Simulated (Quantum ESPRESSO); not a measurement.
A calculation with Quantum ESPRESSO 7.5 of CuCl2 (native input, structure typed inline):

The input pw.in:

```
&CONTROL
  calculation = 'scf'
  prefix = 'pwscf'
  outdir = './tmp'
  pseudo_dir = './pseudo'
  tprnfor = .true.
  tstress = .true.
  disk_io = 'low'
/
&SYSTEM
  ibrav = 0
  celldm(1) = 8
  nat = 3
  ntyp = 2
  ecutwfc = 55
  ecutrho = 440
  nbnd = 19
  occupations = 'smearing'
  smearing = 'fd'
  degauss = 0.00367493
/
&ELECTRONS
  conv_thr = 6d-10
  electron_maxstep = 120
  mixing_beta = 0.5
/
ATOMIC_SPECIES
Cu    63.5460 Cu.paw.z_11.ld1.psl.v1.0.0-low.upf
Cl    35.4500 cl_pbe_v1.4.uspp.F.UPF
CELL_PARAMETERS alat
  1.0678483282297   0.0000000000000   0.0000000000000
  0.0000000000000   1.0678483282297   0.0000000000000
  0.0000000000000   0.0000000000000   1.0199116456263
ATOMIC_POSITIONS crystal
Cu     0.0000000000    0.0000000000    0.0000000000
Cl     0.0000000000    0.5000000000    0.0000000000
Cl     0.5000000000    0.0000000000    0.0000000000
K_POINTS automatic
6 6 6 0 0 0
```

pp_density.in

```
&INPUTPP
  prefix = 'pwscf'
  outdir = './tmp'
  filplot = 'density.dat'
  plot_num = 0
/
&PLOT
  nfile = 1
  filepp(1) = 'density.dat'
  iflag = 3
  output_format = 6
  fileout = 'density.cube'
/
```

File pp_potential.in:

```
&INPUTPP
  prefix = 'pwscf'
  outdir = './tmp'
  filplot = 'potential.dat'
  plot_num = 11
/
&PLOT
  nfile = 1
  filepp(1) = 'potential.dat'
  iflag = 3
  output_format = 6
  fileout = 'potential.cube'
/
```

Potentials or basis: SSSP 1.3 efficiency PBE.

Run with:

```bash
$ OMP_NUM_THREADS=1 pw.x -in pw.in > pw.out
$ OMP_NUM_THREADS=1 pp.x -in pp_density.in > pp_density.out
$ OMP_NUM_THREADS=1 pp.x -in pp_potential.in > pp_potential.out
```

Measurements of this composition are mostly on another form, of space group No. 12.

Q: Write the same calculation in another form: ASE script, structure from a P1 CIF.

A: As run:

Contents of run.py:

```python
import numpy as np
from ase.calculators.espresso import Espresso, EspressoProfile
from ase.io import read

atoms = read('CuCl2.cif')

input_data = {
    'control': {'calculation': 'scf', 'prefix': 'pwscf', 'outdir': './tmp', 'tprnfor': True, 'tstress': True, 'disk_io': 'nowf'},
    'system': {'ecutwfc': 55.0, 'ecutrho': 440.0, 'nbnd': 19, 'occupations': 'smearing', 'smearing': 'fd', 'degauss': 0.00367493},
    'electrons': {'conv_thr': 6e-10, 'electron_maxstep': 120, 'mixing_beta': 0.5},
}
pseudopotentials = {'Cl': 'cl_pbe_v1.4.uspp.F.UPF', 'Cu': 'Cu.paw.z_11.ld1.psl.v1.0.0-low.upf'}
profile = EspressoProfile(command='pw.x', pseudo_dir='pseudo')
dft = Espresso(profile=profile, input_data=input_data, pseudopotentials=pseudopotentials, kpts=(6, 6, 6), koffset=(0, 0, 0))
atoms.calc = dft

print(f'energy {atoms.get_potential_energy():.8f} eV')
print('forces (eV/A)')
print(np.round(atoms.get_forces(), 6))
print('stress (eV/A^3, Voigt)')
print(np.round(atoms.get_stress(), 8))
print(f'Fermi level {dft.get_fermi_level():.4f} eV')
```

CuCl2.cif

```cif
data_CuCl2
_cell_length_a 4.52064800
_cell_length_b 4.52064800
_cell_length_c 4.31771200
_cell_angle_alpha 90.00000000
_cell_angle_beta 90.00000000
_cell_angle_gamma 90.00000000
_space_group_name_H-M_alt 'P1'
_space_group_name_Hall 'P 1'
_space_group_IT_number 1
loop_
_space_group_symop_operation_xyz
'x,y,z'
loop_
_atom_site_label
_atom_site_type_symbol
_atom_site_symmetry_multiplicity
_atom_site_Wyckoff_symbol
_atom_site_fract_x
_atom_site_fract_y
_atom_site_fract_z
_atom_site_occupancy
Cu1 Cu 1 a 0.0000000000 0.0000000000 0.0000000000 1
Cl1 Cl 1 a 0.0000000000 0.5000000000 0.0000000000 1
Cl2 Cl 1 a 0.5000000000 0.0000000000 0.0000000000 1
```

Potentials or basis: SSSP 1.3 efficiency PBE.

The run is started by

```console
$ OMP_NUM_THREADS=1 python run.py
```

Both were run:

|  | native input, structure typed inline | ASE script, structure from a P1 CIF |
| --- | --- | --- |
| Pressure | 0.2 GPa | 0.2 GPa |
| Band gap on the k mesh | none (metal or under the smearing width) | none (metal or under the smearing width) |

Keys that steer only the numerical path or the files written may differ.

Caveat: this functional lacks dispersion, which binds the layers, so the pressure and a relaxed spacing across them are unreliable; an odd number of electrons without spin polarisation forces a metal; a magnetic or distorted state may lie lower; the run has no spin polarisation; semilocal functionals often make such compounds metallic where correlation or magnetic order opens a gap, which also shifts bond lengths.

Time and hardware: of two timed runs behind this (PBE single point; inputs of 3 atoms), the shorter took 79 s of wall time and the longer 84 s, on one thread of Arm Neoverse V2. The hosts were shared with other jobs.
